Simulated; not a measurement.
# LaP5 (P2_1/m): a single-point run

Wanted: a converged single-point run for LaP5 (P2_1/m), and a check of what comes out. The structure is shown as the input types it.

Method: DFT r2SCAN, scalar-relativistic, plane waves, PAW.

3 further runs of the same task are left out: 3 set aside as unsound or not needed.

## 1. Starting point

Symmetry: P2_1/m, No. 11, monoclinic system. The conventional cell has a = 5.060 Å, b = 9.697 Å, c = 5.567 Å, α = 90.00°, β = 103.67°, γ = 90.00°. La (site symmetry m) has 8 P at 3.08 to 3.14 Å as nearest neighbours. P (site symmetry m) has 2 P at 2.21 Å and 2 La at 3.08 to 3.10 Å as nearest neighbours. P (site symmetry 1) is surrounded by 2 P at 2.16 to 2.21 Å and 2 La at 3.08 to 3.14 Å. P (site symmetry 1) is surrounded by 4 P at 2.16 to 3.12 Å and 1 La at 3.10 Å.

As a file:

```xyz
12
Lattice="5.0587 0.0000 0.0972 0.0000 9.6971 0.0000 -1.4196 0.0000 5.3824" Properties=species:S:1:pos:R:3 pbc="T T T"
La    2.2080    2.4243    0.7861
La    1.4311    7.2728    4.6935
P     0.1906    2.4243    3.1423
P     3.4485    7.2728    2.3374
P     2.7680    0.3484    4.8947
P     0.8710    5.1969    0.5850
P     0.8710    9.3487    0.5850
P     2.7680    4.5001    4.8947
P     3.6981    0.8638    3.0154
P    -0.0590    5.7123    2.4643
P    -0.0590    8.8333    2.4643
P     3.6981    3.9848    3.0154
```

## 2. The calculation

File input.yaml:

```yaml
crystal:
  lattice:
    - [5.0586991502, 0.0, 0.0972194641]
    - [0.0, 9.6970825383, 0.0]
    - [-1.419644314, 0.0, 5.3824316975]
  atoms:
    - { symbol: La, position: [0.4750548173, 0.25, 0.1374768826] }
    - { symbol: La, position: [0.5249451827, 0.75, 0.8625231174] }
    - { symbol: P, position: [0.2004865544, 0.25, 0.5801807561] }
    - { symbol: P, position: [0.7995134456, 0.75, 0.4198192439] }
    - { symbol: P, position: [0.7983395296, 0.0359287765, 0.8949616918] }
    - { symbol: P, position: [0.2016604704, 0.5359287765, 0.1050383082] }
    - { symbol: P, position: [0.2016604704, 0.9640712235, 0.1050383082] }
    - { symbol: P, position: [0.7983395296, 0.4640712235, 0.8949616918] }
    - { symbol: P, position: [0.8837745671, 0.0890750279, 0.5442592106] }
    - { symbol: P, position: [0.1162254329, 0.5890750279, 0.4557407894] }
    - { symbol: P, position: [0.1162254329, 0.9109249721, 0.4557407894] }
    - { symbol: P, position: [0.8837745671, 0.4109249721, 0.5442592106] }
basis:
  ecutwfc: 500
  ecutrho_ratio: 4
kpoints:
  mp_grid: { grid: [6, 4, 6] }
hamiltonian:
  xc: r2scan
scf:
  occupations: { method: gaussian, width: 0.05 }
  convergence: { dr2_threshold: 1.0e-14 }
  max_iter: 60
output:
  forces: true
  stress: true
```

Run with:

```
dft run input.yaml --threads 4 --pin off --max-ram 8192MiB --backend cpu --events-out ev --progress --plain --runs-dir out
```

Q: Will this input give a usable result? If not, why, and what should change?

This run ends as converged. That alone doesn't make the input a sound one.

Look at the input: scf.convergence.dr2_threshold is 1.0e-14. What could go wrong: threshold needlessly tight. Once met, so tight a threshold does no harm; it costs cycles.

The test: delete scf.convergence.dr2_threshold (the default then holds).

Of two timed runs behind this (inputs of 12 atoms), the shorter took 41 s of wall time and the longer 2.6 min, on 4 threads of Arm Neoverse V2. Among them: r2SCAN single point, 2.6 min. The hosts were shared, so the times are rough. The program was a development build.
